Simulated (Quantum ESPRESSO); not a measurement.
# MgZnO2 (P3m1) in Quantum ESPRESSO: a series of runs

Runs on MgZnO2. Level: LDA. Tasks: single point, equation of state.

Program: Quantum ESPRESSO 7.5. These are calculated values, not measurements. Logs are shortened: lines on timing, memory, paths and dates and some standing lists are left out, and cuts for length are marked.

## (1) The structure

The structure is trigonal, space group P3m1 (No. 156). The conventional cell has a = 3.306 Å, b = 3.306 Å, c = 5.209 Å, α = 90.00°, β = 90.00°, γ = 120.00°. Zn (site symmetry 3m) has 4 O at 2.01 Å as nearest neighbours. Mg (site symmetry 3m) is surrounded by 4 O at 1.99 to 2.01 Å. O (site symmetry 3m) is surrounded by 3 Mg at 1.99 Å and 1 Zn at 2.01 Å. O (site symmetry 3m) is surrounded by 3 Zn at 2.01 Å and 1 Mg at 2.01 Å.

The cell comes from a database or a generator and needn't be the stable form of this composition.

## (2) Single point, LDA, 11.58 Å³/atom

pw.in

```
&CONTROL
  calculation = 'scf'
  prefix = 'pwscf'
  outdir = './tmp'
  pseudo_dir = './pseudo'
  tstress = .true.
  disk_io = 'nowf'
/
&SYSTEM
  ibrav = 0
  nat = 4
  ntyp = 3
  ecutwfc = 56
  ecutrho = 448
  nbnd = 30
  occupations = 'smearing'
  smearing = 'fd'
  degauss = 0.00367493
/
&ELECTRONS
  conv_thr = 8d-10
  electron_maxstep = 120
  mixing_beta = 0.5
/
ATOMIC_SPECIES
Zn    65.3800 zn_lda_v1.uspp.F.UPF
Mg    24.3050 mg_lda_v1.4.uspp.F.UPF
O     15.9990 o_lda_v1.2.uspp.F.UPF
CELL_PARAMETERS angstrom
   3.2382189873    0.0000000000    0.0000000000
  -1.6191094936    2.8043799060    0.0000000000
   0.0000000000    0.0000000000    5.1027619989
ATOMIC_POSITIONS crystal
Zn     0.6666666667    0.3333333333    0.0031840000
Mg     0.3333333333    0.6666666667    0.4967400000
O      0.6666666667    0.3333333333    0.3893440000
O      0.3333333333    0.6666666667    0.8827320000
K_POINTS automatic
9 9 5 0 0 0
```

Potentials or basis: GBRV 1.5 LDA.

Command:

```
> OMP_NUM_THREADS=1 mpirun -n 2 pw.x -nk 2 -in pw.in > pw.out
```

pw.out:

```text
This program is part of the open-source Quantum ESPRESSO suite
     for quantum simulation of materials; please cite
[... 13 lines left out ...]
     --------------------
     sticks:   dense  smooth     PW     G-vecs:    dense   smooth      PW
     Sum        1159     583    169                50195    17787    2917

     Using Slab Decomposition

     bravais-lattice index     =            0
     lattice parameter (alat)  =       6.1193  a.u.
     unit-cell volume          =     312.7123 (a.u.)^3
     number of atoms/cell      =            4
     number of atomic types    =            3
     number of electrons       =        42.00
     number of Kohn-Sham states=           30
     kinetic-energy cutoff     =      56.0000  Ry
     charge density cutoff     =     448.0000  Ry
     scf convergence threshold =      8.0E-10
     mixing beta               =       0.5000
     number of iterations used =            8  plain     mixing
     Exchange-correlation= SLA  PZ   NOGX NOGC
                           (   1   1   0   0   0   0   0)

     celldm(1)=   6.119347  celldm(2)=   0.000000  celldm(3)=   0.000000
     celldm(4)=   0.000000  celldm(5)=   0.000000  celldm(6)=   0.000000

     crystal axes: (cart. coord. in units of alat)
               a(1) = (   1.000000   0.000000   0.000000 )
               a(2) = (  -0.500000   0.866025   0.000000 )
               a(3) = (   0.000000   0.000000   1.575793 )

     reciprocal axes: (cart. coord. in units 2 pi/alat)
               b(1) = (  1.000000  0.577350 -0.000000 )
               b(2) = (  0.000000  1.154701  0.000000 )
               b(3) = (  0.000000 -0.000000  0.634601 )

     PseudoPot. # 1 for Zn read from file:
     zn_lda_v1.uspp.F.UPF
     Pseudo is Ultrasoft, Zval = 20.0
     Generated by new atomic code, or converted to UPF format
     Using radial grid of  943 points,  6 beta functions with:
                l(1) =   0
                l(2) =   0
                l(3) =   1
                l(4) =   1
                l(5) =   2
                l(6) =   2
     Q(r) pseudized with  8 coefficients,  rinner =    1.100   1.100   1.100
                                                       1.100   1.100

     PseudoPot. # 2 for Mg read from file:
     mg_lda_v1.4.uspp.F.UPF
     Pseudo is Ultrasoft, Zval = 10.0
     Generated by new atomic code, or converted to UPF format
     Using radial grid of  821 points,  7 beta functions with:
                l(1) =   0
                l(2) =   0
                l(3) =   0
                l(4) =   1
                l(5) =   1
                l(6) =   2
                l(7) =   2
     Q(r) pseudized with  8 coefficients,  rinner =    1.200   1.200   1.200
                                                       1.200   1.200

     PseudoPot. # 3 for O  read from file:
     o_lda_v1.2.uspp.F.UPF
     Pseudo is Ultrasoft + core correction, Zval =  6.0
     Generated by new atomic code, or converted to UPF format
     Using radial grid of  737 points,  5 beta functions with:
                l(1) =   0
                l(2) =   0
                l(3) =   1
                l(4) =   1
                l(5) =   2
     Q(r) pseudized with  8 coefficients,  rinner =    0.900   0.900   0.900
                                                       0.900   0.900

     atomic species   valence    mass     pseudopotential
     Zn               20.00    65.38000     Zn( 1.00)
     Mg               10.00    24.30500     Mg( 1.00)
     O                 6.00    15.99900     O ( 1.00)

      6 Sym. Ops. (no inversion) found

   Cartesian axes

     site n.     atom                  positions (alat units)
         1        Zn     tau(   1) = (   0.5000000   0.2886751   0.0050173  )
         2        Mg     tau(   2) = (  -0.0000000   0.5773503   0.7827593  )
         3        O      tau(   3) = (   0.5000000   0.2886751   0.6135255  )
         4        O      tau(   4) = (  -0.0000000   0.5773503   1.3910027  )

     number of k points=    50  Fermi-Dirac smearing, width (Ry)=  0.0037
                       cart. coord. in units 2pi/alat
        k(    1) = (   0.0000000   0.0000000   0.0000000), wk =   0.0049383
        k(    2) = (   0.0000000   0.0000000   0.1269202), wk =   0.0098765
        k(    3) = (   0.0000000   0.0000000   0.2538405), wk =   0.0098765
        k(    4) = (   0.0000000   0.1283001   0.0000000), wk =   0.0296296
        k(    5) = (   0.0000000   0.1283001   0.1269202), wk =   0.0296296
        k(    6) = (   0.0000000   0.1283001   0.2538405), wk =   0.0296296
[... 42 lines left out ...]
        k(   49) = (  -0.2222222  -0.5132002   0.1269202), wk =   0.0592593
        k(   50) = (  -0.2222222  -0.5132002   0.2538405), wk =   0.0592593

     Dense  grid:    50195 G-vectors     FFT dimensions: (  45,  45,  72)

     Smooth grid:    17787 G-vectors     FFT dimensions: (  30,  30,  45)

     Initial potential from superposition of free atoms

     starting charge      41.6997, renormalised to      42.0000
     Starting wfcs are   26 randomized atomic wfcs +    4 random wfcs

     Self-consistent Calculation

     iteration #  1     ecut=    56.00 Ry     beta= 0.50
     Davidson diagonalization with overlap
     ethr =  1.00E-02,  avg # of iterations =  5.2

     total energy              =    -650.70789101 Ry
     estimated scf accuracy    <       1.26738326 Ry

     iteration #  2     ecut=    56.00 Ry     beta= 0.50
     Davidson diagonalization with overlap
     ethr =  3.02E-03,  avg # of iterations =  2.0

     total energy              =    -651.09838065 Ry
     estimated scf accuracy    <       0.63053691 Ry

     iteration #  3     ecut=    56.00 Ry     beta= 0.50
     Davidson diagonalization with overlap
     ethr =  1.50E-03,  avg # of iterations =  2.0

     total energy              =    -651.20470440 Ry
     estimated scf accuracy    <       0.00942505 Ry

     iteration #  4     ecut=    56.00 Ry     beta= 0.50
     Davidson diagonalization with overlap
     ethr =  2.24E-05,  avg # of iterations =  3.1

     total energy              =    -651.20547174 Ry
     estimated scf accuracy    <       0.00123218 Ry

     iteration #  5     ecut=    56.00 Ry     beta= 0.50
     Davidson diagonalization with overlap
     ethr =  2.93E-06,  avg # of iterations =  3.0

     total energy              =    -651.20579962 Ry
     estimated scf accuracy    <       0.00034359 Ry

     iteration #  6     ecut=    56.00 Ry     beta= 0.50
     Davidson diagonalization with overlap
     ethr =  8.18E-07,  avg # of iterations =  2.0

     total energy              =    -651.20584835 Ry
     estimated scf accuracy    <       0.00000827 Ry

     iteration #  7     ecut=    56.00 Ry     beta= 0.50
     Davidson diagonalization with overlap
     ethr =  1.97E-08,  avg # of iterations =  2.0

     total energy              =    -651.20584930 Ry
     estimated scf accuracy    <       0.00000206 Ry

     iteration #  8     ecut=    56.00 Ry     beta= 0.50
     Davidson diagonalization with overlap
     ethr =  4.90E-09,  avg # of iterations =  2.0

     total energy              =    -651.20584972 Ry
     estimated scf accuracy    <       0.00000053 Ry

     iteration #  9     ecut=    56.00 Ry     beta= 0.50
     Davidson diagonalization with overlap
     ethr =  1.25E-09,  avg # of iterations =  2.0

     total energy              =    -651.20584982 Ry
     estimated scf accuracy    <       0.00000003 Ry

     iteration # 10     ecut=    56.00 Ry     beta= 0.50
     Davidson diagonalization with overlap
     ethr =  8.13E-11,  avg # of iterations =  2.0

     End of self-consistent calculation

          k = 0.0000 0.0000 0.0000 (  2249 PWs)   bands (ev):

  -115.4055 -70.0680 -70.0615 -70.0615 -64.7419 -32.2134 -32.1842 -32.1842
   -10.3311  -9.3882   1.5203   1.5203   1.8473   2.3956   2.6242   2.6242
     5.5245   5.5245   6.6588   6.8938   6.8938   8.7034  13.6836  15.8417
    20.1989  20.1989  21.9696  21.9697  22.3871  23.5739

          k = 0.0000 0.0000 0.1269 (  2243 PWs)   bands (ev):

  -115.4055 -70.0680 -70.0615 -70.0615 -64.7419 -32.2135 -32.1842 -32.1842
   -10.2654  -9.4641   1.5194   1.5194   1.6526   2.6172   2.6172   2.7108
     5.5548   5.5548   6.1850   6.8755   6.8755   9.3686  13.2027  16.3292
    20.0943  20.0943  21.0182  21.7631  21.7631  24.2777

          k = 0.0000 0.0000 0.2538 (  2231 PWs)   bands (ev):

  -115.4055 -70.0680 -70.0615 -70.0615 -64.7419 -32.2136 -32.1842 -32.1842
   -10.1197  -9.6261   1.4816   1.5178   1.5178   2.6060   2.6060   3.1149
     5.5962   5.6054   5.6054   6.8440   6.8440  10.5173  12.2343  17.4702
    19.0971  19.9561  19.9561  21.4371  21.4371  25.0320

          k = 0.0000 0.1283 0.0000 (  2227 PWs)   bands (ev):

  -115.4055 -70.0680 -70.0618 -70.0615 -64.7416 -32.2130 -32.1883 -32.1851
   -10.2586  -9.3563   1.4798   1.5722   1.9148   2.4009   2.6206   2.6908
     5.1956   5.4617   6.2821   6.6131   6.7859   9.4150  14.1309  15.7507
    19.0154  20.3467  20.9010  22.1337  22.5286  23.2308

          k = 0.0000 0.1283 0.1269 (  2223 PWs)   bands (ev):

  -115.4055 -70.0680 -70.0617 -70.0616 -64.7416 -32.2130 -32.1883 -32.1851
   -10.1963  -9.4268   1.4710   1.5701   1.7094   2.4860   2.6141   2.9175
     5.2045   5.5054   5.9848   6.6370   6.7509   9.8970  13.5638  16.2408
    19.1908  20.1406  20.1663  21.5854  22.2739  23.9306

          k = 0.0000 0.1283 0.2538 (  2209 PWs)   bands (ev):

  -115.4055 -70.0680 -70.0618 -70.0615 -64.7416 -32.2131 -32.1883 -32.1851
   -10.0597  -9.5765   1.4410   1.5457   1.5685   2.4875   2.6027   3.2901
     5.1599   5.5644   5.7232   6.5498   6.7087  10.8978  12.5286  17.2500
    18.8012  19.5255  20.0183  20.7563  21.7459  25.0359

          k = 0.0000 0.2566 0.0000 (  2219 PWs)   bands (ev):

  -115.4055 -70.0679 -70.0625 -70.0617 -64.7409 -32.2119 -32.1987 -32.1875
   -10.0656  -9.2790   1.4033   1.7072   2.0444   2.4089   2.6219   2.9313
     4.4768   5.2871   5.3560   6.3943   6.5248  10.6796  15.0717  15.4758
    17.4035  19.5882  20.6017  20.9098  21.9770  23.6571
[... 269 lines left out ...]
  -115.4055 -70.0679 -70.0629 -70.0620 -64.7404 -32.2115 -32.2053 -32.1904
    -9.7804  -9.3489   1.3531   1.6548   1.8364   2.2398   2.6034   3.5508
     4.2352   5.1504   5.3586   5.9081   6.1648  12.2901  13.4769  16.2451
    17.6213  18.3434  20.0382  20.5883  21.5930  23.4813

          k =-0.1111-0.4491 0.1269 (  2217 PWs)   bands (ev):

  -115.4054 -70.0678 -70.0636 -70.0622 -64.7398 -32.2154 -32.2092 -32.1934
    -9.6677  -9.1897   1.4114   1.8771   2.1393   2.2992   2.6624   3.0637
     4.0466   4.6312   4.8430   5.7138   5.9994  12.8502  14.2566  15.5439
    17.0435  18.2574  19.4385  20.2405  21.7832  23.7691

          k =-0.1111-0.4491 0.2538 (  2213 PWs)   bands (ev):

  -115.4054 -70.0678 -70.0636 -70.0622 -64.7398 -32.2154 -32.2093 -32.1934
    -9.6239  -9.2237   1.3497   1.8227   1.9414   2.1916   2.6698   3.1478
     3.9438   4.9140   5.1576   5.6911   6.0541  13.0307  13.6398  15.8339
    17.1157  17.8560  19.7019  20.8139  21.5834  23.5266

          k =-0.2222-0.5132 0.1269 (  2206 PWs)   bands (ev):

  -115.4054 -70.0678 -70.0635 -70.0626 -64.7394 -32.2155 -32.2088 -32.1996
    -9.5587  -9.1538   1.6268   1.9394   2.1422   2.3680   2.7430   2.9748
     3.6821   4.3793   4.9438   5.3132   5.7061  13.9697  14.4818  15.2857
    16.5816  17.5957  19.5217  19.9023  22.0912  23.8270

          k =-0.2222-0.5132 0.2538 (  2221 PWs)   bands (ev):

  -115.4054 -70.0678 -70.0636 -70.0627 -64.7394 -32.2155 -32.2089 -32.1996
    -9.5414  -9.1573   1.5583   1.9011   1.9914   2.2005   2.7644   2.9652
     3.7511   4.3982   4.9538   5.5516   6.0090  13.9715  14.2570  15.6747
    16.4510  16.8415  19.2621  20.9977  22.5136  23.9659

     the Fermi energy is     7.8557 ev

!    total energy              =    -651.20584983 Ry
     estimated scf accuracy    <          2.5E-10 Ry
     smearing contrib. (-TS)   =      -0.00000000 Ry
     internal energy E=F+TS    =    -651.20584983 Ry

     The total energy is F=E-TS. E is the sum of the following terms:
     one-electron contribution =    -534.46106352 Ry
     hartree contribution      =     280.47510684 Ry
     xc contribution           =     -72.67766116 Ry
     ewald contribution        =    -324.54223199 Ry

     convergence has been achieved in  10 iterations

     Computing stress (Cartesian axis) and pressure

          total   stress  (Ry/bohr**3)                   (kbar)     P=      -19.04
  -0.00012239   0.00000000   0.00000000          -18.00        0.00        0.00
   0.00000000  -0.00012239   0.00000000            0.00      -18.00        0.00
   0.00000000   0.00000000  -0.00014356            0.00        0.00      -21.12

=------------------------------------------------------------------------------=
   JOB DONE.
=------------------------------------------------------------------------------=
```

It took 35 s on 2 MPI ranks of AMD EPYC 7R43 (Zen 3), shared host; peak memory 0.38 GiB.

Results:

- Free energy: -8860.1070 eV
- Pressure: -1.9 GPa
- Band gap on the k mesh: 1.81 eV, direct

## (3) Single point, LDA, 11.83 Å³/atom

Changes to pw.in since step 2:

```diff
@@ -29,5 +29,5 @@
 CELL_PARAMETERS angstrom
-   3.2382189873    0.0000000000    0.0000000000
-  -1.6191094936    2.8043799060    0.0000000000
-   0.0000000000    0.0000000000    5.1027619989
+   3.2610240978    0.0000000000    0.0000000000
+  -1.6305120488    2.8241297110    0.0000000000
+   0.0000000000    0.0000000000    5.1386981266
 ATOMIC_POSITIONS crystal
```

Potentials or basis: GBRV 1.5 LDA.

Command:

```
> OMP_NUM_THREADS=1 mpirun -n 2 pw.x -nk 2 -in pw.in > pw.out
```

Wall time 39 s (2 MPI ranks of AMD EPYC 7R43 (Zen 3), shared host); peak memory 0.38 GiB.

The run converged. Its results:

```
Free energy            : -8860.0876 eV
Pressure               : -4.7 GPa
Band gap on the k mesh : 1.76 eV, direct
```

## (4) Single point, LDA, 12.08 Å³/atom

Changes to pw.in since step 3:

```diff
@@ -29,5 +29,5 @@
 CELL_PARAMETERS angstrom
-   3.2610240978    0.0000000000    0.0000000000
-  -1.6305120488    2.8241297110    0.0000000000
-   0.0000000000    0.0000000000    5.1386981266
+   3.2835146298    0.0000000000    0.0000000000
+  -1.6417573149    2.8436070831    0.0000000000
+   0.0000000000    0.0000000000    5.1741385439
 ATOMIC_POSITIONS crystal
```

Command:

```
> OMP_NUM_THREADS=1 mpirun -n 2 pw.x -nk 2 -in pw.in > pw.out
```

Run time: 46 s. Hardware: 2 MPI ranks of AMD EPYC 7R43 (Zen 3), shared host; peak memory 0.38 GiB.

The run converged. Its results:

```
Free energy            : -8860.0522 eV
Pressure               : -7.2 GPa
Band gap on the k mesh : 1.71 eV, direct
```

## (5) Single point, LDA, 12.32 Å³/atom

Changes to pw.in since step 4:

```diff
@@ -29,5 +29,5 @@
 CELL_PARAMETERS angstrom
-   3.2835146298    0.0000000000    0.0000000000
-  -1.6417573149    2.8436070831    0.0000000000
-   0.0000000000    0.0000000000    5.1741385439
+   3.3057012125    0.0000000000    0.0000000000
+  -1.6528506062    2.8628212273    0.0000000000
+   0.0000000000    0.0000000000    5.2091000000
 ATOMIC_POSITIONS crystal
```

Command:

```
> OMP_NUM_THREADS=1 mpirun -n 2 pw.x -nk 2 -in pw.in > pw.out
```

Run time: 41 s. Hardware: 2 MPI ranks of AMD EPYC 7R43 (Zen 3), shared host; peak memory 0.38 GiB.

Results (log left out):

```yaml
Free_energy: -8860.0025 eV
Pressure: -9.4 GPa
Band_gap_on_the_k_mesh: 1.66 eV, direct
```

## (6) Single point, LDA, 12.57 Å³/atom

Changes to pw.in since step 5:

```diff
@@ -29,5 +29,5 @@
 CELL_PARAMETERS angstrom
-   3.3057012125    0.0000000000    0.0000000000
-  -1.6528506062    2.8628212273    0.0000000000
-   0.0000000000    0.0000000000    5.2091000000
+   3.3275939115    0.0000000000    0.0000000000
+  -1.6637969557    2.8817808608    0.0000000000
+   0.0000000000    0.0000000000    5.2435983564
 ATOMIC_POSITIONS crystal
```

Potentials or basis: GBRV 1.5 LDA.

Command:

```
> OMP_NUM_THREADS=1 mpirun -n 2 pw.x -nk 2 -in pw.in > pw.out
```

Wall time 38 s (2 MPI ranks of AMD EPYC 7R43 (Zen 3), shared host); peak memory 0.4 GiB.

It converged, with:

```
Free energy            : -8859.9398 eV
Pressure               : -11.3 GPa
Band gap on the k mesh : 1.61 eV, direct
```

## (7) Single point, LDA, 12.82 Å³/atom

Changes to pw.in since step 6:

```diff
@@ -29,5 +29,5 @@
 CELL_PARAMETERS angstrom
-   3.3275939115    0.0000000000    0.0000000000
-  -1.6637969557    2.8817808608    0.0000000000
-   0.0000000000    0.0000000000    5.2435983564
+   3.3492022697    0.0000000000    0.0000000000
+  -1.6746011348    2.9004942479    0.0000000000
+   0.0000000000    0.0000000000    5.2776486504
 ATOMIC_POSITIONS crystal
```

Command:

```
> OMP_NUM_THREADS=1 mpirun -n 2 pw.x -nk 2 -in pw.in > pw.out
```

Wall time 45 s (2 MPI ranks of AMD EPYC 7R43 (Zen 3), shared host); peak memory 0.4 GiB.

The run converged. Its results:

```yaml
Free_energy: -8859.8657 eV
Pressure: -13.1 GPa
Band_gap_on_the_k_mesh: 1.56 eV, direct
```

## (8) Single point, LDA, 13.06 Å³/atom

Changes to pw.in since step 7:

```diff
@@ -29,5 +29,5 @@
 CELL_PARAMETERS angstrom
-   3.3492022697    0.0000000000    0.0000000000
-  -1.6746011348    2.9004942479    0.0000000000
-   0.0000000000    0.0000000000    5.2776486504
+   3.3705353434    0.0000000000    0.0000000000
+  -1.6852676716    2.9189692317    0.0000000000
+   0.0000000000    0.0000000000    5.3112651533
 ATOMIC_POSITIONS crystal
```

Command:

```
> OMP_NUM_THREADS=1 mpirun -n 2 pw.x -nk 2 -in pw.in > pw.out
```

It took 44 s on 2 MPI ranks of AMD EPYC 7R43 (Zen 3), shared host; peak memory 0.4 GiB.

The run converged. Its results:

- Free energy: -8859.7814 eV
- Pressure: -14.7 GPa
- Band gap on the k mesh: 1.51 eV, direct

## (9) Equation of state, LDA

Potentials or basis: GBRV 1.5 LDA.

This step only gathers the single runs of the series.

What came out:

```yaml
Equilibrium_volume: "11.44 Å³/atom (rough: see the caveat)"
Bulk_modulus_at_fixed_shape_and_positions: 145 GPa (rough)
```

Energy against volume, from the lowest point:
```tsv
volume (Å³/atom)	energy (meV/atom)
11.585	0.00
11.831	4.83
12.078	13.68
12.324	26.12
12.571	41.80
12.817	60.32
13.064	81.40
```

Caveat: the minimum lies near or beyond the end of the volumes run; the cell was scaled at fixed shape and fractional positions, which overstates the stiffness of a crystal with free parameters, most of all of layers and chains.

## (10) The reference run

An earlier run on the cell as given: functional PBE; potentials or basis SSSP 1.3 efficiency PBE; cutoff 748 eV; density cutoff 5987 eV; k mesh 9 × 9 × 5; occupations fermi-dirac, width 0.05 eV; no spin polarisation.

- Pressure: -0.7 GPa
- Largest force: 0.036 eV/Å
- Band gap on the k mesh: 1.72 eV, direct
